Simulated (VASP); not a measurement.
Set up this calculation in VASP 6.6.1, as the native input.

- Task: single point
- Functional: PBEsol
- Potentials or basis: VASP PAW PBE potentials, release 64 (Te, Cd)
- Cutoff: 520 eV
- k mesh: 7 × 7 × 4
- Occupations: fermi-dirac, width 0.05 eV
- Spin: no spin polarisation
- Ladder: free
- Further INCAR settings: ALGO = Normal; EDIFF = 1e-07; NBANDS = 26

The structure of CdTe lies in POSCAR:

```
CdTe
1.0
    4.6332671542      0.0000000000      0.0000000000
   -2.3166335771      4.0125270580      0.0000000000
    0.0000000000      0.0000000000      7.6024321800
Te Cd
2 2
Direct
    0.6666666667      0.3333333333      0.8746354400
    0.3333333333      0.6666666667      0.3746354400
    0.6666666667      0.3333333333      0.5003645600
    0.3333333333      0.6666666667      0.0003645600
```

Measurements of this composition are mostly on another form, of space group No. 216.

The input as run:

INCAR

```
SYSTEM = CdTe
  PREC = Accurate
  ENCUT = 520
  EDIFF = 1E-7
  ISMEAR = -1
  SIGMA = 0.05
  LREAL = .FALSE.
  LASPH = .TRUE.
  NELM = 80
  ALGO = Normal
  ISIF = 2
  LWAVE = .FALSE.
  LCHARG = .FALSE.
  GGA = PS
  NBANDS = 26
```

KPOINTS

```
Automatic mesh
0
G
  7 7 4
  0 0 0
```

Potentials or basis: VASP PAW PBE potentials, release 64 (Te, Cd).

The run is started by

```console
$ cat potpaw_PBE.64/Te/POTCAR potpaw_PBE.64/Cd/POTCAR > POTCAR
$ mpirun -np 1 vasp_std > vasp.out
```

It gave:

```yaml
Pressure: -1.1 GPa
Largest_force: 0.004 eV/Å
Band_gap_on_the_k_mesh: 0.59 eV, direct
```

Caveat: the PAW data sets were made with another functional, which shifts forces and pressure a little; spin-orbit coupling is left out, which moves the levels of the heavy elements.

It took 88 s on 1 thread of Intel(R) Xeon(R) Platinum 8259CL CPU @ 2.50GHz (Skylake/Cascade Lake), with other jobs on the host, peak memory 0.3 GiB.
